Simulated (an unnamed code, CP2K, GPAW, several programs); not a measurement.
**WN2 (R-3m): methods side by side**

WN2 (started from an entry of an open crystallographic database), relaxed with r2SCAN+rVV10 in the unnamed code, was computed with several methods. It is trigonal, R-3m (No. 166); conventional cell a = 3.004 Å, c = 14.216 Å, 12.35 Å³ an atom. W has 6 N at 2.02 Å and 6 W at 3.00 Å; N has 3 W at 2.02 Å. The values are computed, spin-unpolarised, and not measurements.

```
CELL_PARAMETERS angstrom
1.50215 0.86727 4.73870
-1.50215 0.86727 4.73870
0.00000 -1.73453 4.73870
ATOMIC_POSITIONS crystal
W 0.00000 0.00000 0.00000
N 0.26109 0.26109 0.26109
N 0.73891 0.73891 0.73891
```

Gaps and times are for a single point on this cell; volume and bulk modulus come from each method's own relaxation or energy curve at fixed shape, which is too stiff where a cell has free coordinates or axes. Times are rough, from shared hosts (Arm Neoverse V2), and each method has its own mesh and cell size. A double dagger marks a value from a curve with shape and coordinates held. Gaps from k meshes are read at a limited set of points (mesh, symmetry points, PBE's band edges), so each method's own least gap may be somewhat smaller. Minimal bases can be far off for gaps. Curves at held shape can't give the bulk modulus of a layered or molecular crystal, so none is listed. GLLB-SC's gap includes the derivative discontinuity. d marks a direct gap, i an indirect one (no mark: not told apart), a dash a value that wasn't computed or didn't pass its checks.

```json
{"method": "light PBE (260 eV and a coarse mesh)", "kind": "light plane-wave", "gap (eV)": "0.04 i", "own volume (Å³/atom)": "–", "bulk modulus (GPa)": "–", "atoms computed": "3", "processor time": "0.69 s"}
{"method": "PBE", "kind": "semilocal", "gap (eV)": "0.07 i", "own volume (Å³/atom)": "–", "bulk modulus (GPa)": "–", "atoms computed": "3", "processor time": "4.2 s"}
{"method": "r2SCAN", "kind": "semilocal", "gap (eV)": "0.19 i", "own volume (Å³/atom)": "–", "bulk modulus (GPa)": "–", "atoms computed": "3", "processor time": "10 s"}
{"method": "PBE/SZV (CP2K)", "kind": "small basis", "gap (eV)": "overlap 0.39", "own volume (Å³/atom)": "12.92‡", "bulk modulus (GPa)": "–", "atoms computed": "3", "processor time": "–"}
{"method": "PBE/single zeta (GPAW)", "kind": "small basis", "gap (eV)": "0.27 i", "own volume (Å³/atom)": "–", "bulk modulus (GPa)": "–", "atoms computed": "3", "processor time": "–"}
{"method": "GLLB-SC (GPAW)", "kind": "model potential", "gap (eV)": "0.55", "own volume (Å³/atom)": "–", "bulk modulus (GPa)": "–", "atoms computed": "3", "processor time": "–"}
{"method": "PBE/DZVP (CP2K)", "kind": "small basis", "gap (eV)": "0.07 i", "own volume (Å³/atom)": "12.45‡", "bulk modulus (GPa)": "–", "atoms computed": "3", "processor time": "–"}
```

Against r2SCAN (0.19 eV) and with closed or daggered gaps left aside, the nearest gap at the points sampled is that of PBE/single zeta (GPAW) (+0.08 eV) and the farthest that of GLLB-SC (GPAW) (+0.36 eV). r2SCAN is only a yardstick of convenience: semilocal gaps usually lie below measured ones, which GLLB-SC and hybrids aim to mend.

Spin-orbit coupling is left out, which matters wherever the heavy atoms make up the band edges.
